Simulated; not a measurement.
# Does relaxation matter for the field gradients of AlH3 with an H vacancy?

Start: a supercell of AlH3 (space group R-3c) built from an entry of the Crystallography Open Database (COD), with all atoms left at the host's positions.

```cif
data_structure
_symmetry_space_group_name_H-M 'P 1'
_symmetry_Int_Tables_number 1
_cell_length_a 6.4483
_cell_length_b 6.4483
_cell_length_c 6.4483
_cell_angle_alpha 86.808
_cell_angle_beta 86.808
_cell_angle_gamma 86.808
_cell_volume 266.93
loop_
_atom_site_label
_atom_site_type_symbol
_atom_site_fract_x
_atom_site_fract_y
_atom_site_fract_z
_atom_site_occupancy
Al1 Al 0.00000 0.00000 0.00000 1
Al2 Al 0.50000 0.50000 0.00000 1
Al3 Al 0.50000 0.00000 0.50000 1
Al4 Al 0.00000 0.50000 0.50000 1
Al5 Al 0.50000 0.50000 0.50000 1
Al6 Al 0.00000 0.00000 0.50000 1
Al7 Al 0.00000 0.50000 0.00000 1
Al8 Al 0.50000 0.00000 0.00000 1
H9 H 0.93600 0.06400 0.75000 1
H10 H 0.93600 0.56400 0.25000 1
H11 H 0.43600 0.06400 0.25000 1
H12 H 0.75000 0.43600 0.56400 1
H13 H 0.25000 0.93600 0.56400 1
H14 H 0.25000 0.43600 0.06400 1
H15 H 0.75000 0.93600 0.06400 1
H16 H 0.56400 0.75000 0.43600 1
H17 H 0.06400 0.25000 0.43600 1
H18 H 0.06400 0.75000 0.93600 1
H19 H 0.56400 0.25000 0.93600 1
H20 H 0.56400 0.43600 0.25000 1
H21 H 0.06400 0.93600 0.25000 1
H22 H 0.06400 0.43600 0.75000 1
H23 H 0.56400 0.93600 0.75000 1
H24 H 0.25000 0.56400 0.43600 1
H25 H 0.75000 0.06400 0.43600 1
H26 H 0.75000 0.56400 0.93600 1
H27 H 0.25000 0.06400 0.93600 1
H28 H 0.43600 0.25000 0.56400 1
H29 H 0.93600 0.75000 0.56400 1
H30 H 0.93600 0.25000 0.06400 1
H31 H 0.43600 0.75000 0.06400 1
```

Atoms are numbered from 1 in the order listed; like atoms form one site, named after its first atom.

Computed with an electronic-structure code: DFT, PBE, plane waves and PAW, scalar-relativistic, collinear spin, 420 eV cutoff, Γ-centred 3×3×3 k-points, Fermi–Dirac smearing 0.01 eV. Start moments as typed (μB): 0 0.5 0 0 0.5 0 0 0 0 0 0 0 0 0 0 0 0 0 0 0 0 0 0 0 0 0 0 0 0 0 0 by atom.

The largest force at the start is 0.22 eV/Å. Relaxing the ions at fixed cell moves them by 0.062 Å at most (atom 26, H) and 0.035 Å rms.

```
site  atom  moved (Å)          first shell before                first shell after  V_zz before (10²¹ V/m²)  η before
 Al2     2      0.037               5 H at 1.71 Å               5 H at 1.71–1.74 Å                     1.39      0.01
  H9     9      0.035  2 Al at 1.71 Å, angle 141°       2 Al at 1.72 Å, angle 139°                     1.32      0.15
 H10    10      0.018  2 Al at 1.71 Å, angle 141°       2 Al at 1.72 Å, angle 140°                     1.31      0.15
 H12    12      0.050  2 Al at 1.71 Å, angle 141°       2 Al at 1.72 Å, angle 139°                     1.30      0.17
 H14    14      0.034  2 Al at 1.71 Å, angle 141°  2 Al at 1.71–1.72 Å, angle 140°                     1.32      0.14
 H15    15      0.033  2 Al at 1.71 Å, angle 141°       2 Al at 1.72 Å, angle 139°                     1.32      0.15
 H20    20      0.015  2 Al at 1.71 Å, angle 141°       2 Al at 1.74 Å, angle 143°                     1.33      0.15
 H22    22      0.043  2 Al at 1.71 Å, angle 141°       2 Al at 1.72 Å, angle 138°                     1.32      0.15
 H25    25      0.023  2 Al at 1.71 Å, angle 141°       2 Al at 1.72 Å, angle 140°                     1.31      0.15
 H26    26      0.062  2 Al at 1.71 Å, angle 141°  2 Al at 1.72–1.73 Å, angle 139°                     1.29      0.16
```

**Question.** How do the gradients change?

**Answer.** 

| site | atom | V_zz after | η after | change of V_zz |
| --- | --- | --- | --- | --- |
| Al2 | 2 | 1.45 | 0.04 | +0.06 |
| H9 | 9 | 1.26 | 0.17 | -0.06 |
| H10 | 10 | 1.25 | 0.16 | -0.06 |
| H12 | 12 | 1.23 | 0.18 | -0.07 |
| H14 | 14 | 1.28 | 0.15 | -0.04 |
| H15 | 15 | 1.24 | 0.17 | -0.08 |
| H20 | 20 | 1.24 | 0.14 | -0.09 |
| H22 | 22 | 1.26 | 0.18 | -0.06 |
| H25 | 25 | 1.25 | 0.17 | -0.06 |
| H26 | 26 | 1.20 | 0.18 | -0.09 |

The largest change of V_zz along a kept axis is on H20, from 1.33 to 1.24. In per cent, |V_zz| changes by +4 on Al, -7 to -3 on H (all sites that start above 0.5). On Al1, Al4 (not in the table) the largest principal value lies along another axis in the second run, so the two V_zz can't be compared directly. The table leaves out 7 of the 17 sites, with |V_zz| up to 1.32; their tensors move by 0.06 at most along any direction. The statements above cover all sites. The host's own positions weren't relaxed first, so part of the change far from the defect can be the host's relaxation.

The defect repeats with the cell of 31 atoms, so it feels its images: sites between two images don't show the values beside a lone defect, and zeros or small values of η there can come from the images' arrangement. Al and H carry a gradient in the pure host already, so the values there aren't the defect's effect alone. With a gap of 0.2 eV on this mesh, small gradients can still move by 0.1 × 10²¹ V/m² or more as the k-mesh gets denser.
Before: The neighbours have not yet relaxed around the defect (largest force 0.22 eV/Å), so a real crystal will differ.
After: The relaxation keeps the symmetry of the vacancy's site, so distortions that break it, Jahn–Teller ones too, aren't explored.

Timing: of two timed runs behind this (inputs of 31 atoms), the shorter needed 51 s of wall time and the longer 96 s, on one thread of Arm Neoverse V1. Launch command: `dft run input.yaml --threads 1 --pin off --max-ram 2560MiB --backend cpu --events-out ev --progress --plain --runs-dir out`. The machines were shared with other jobs. The program was a development build.
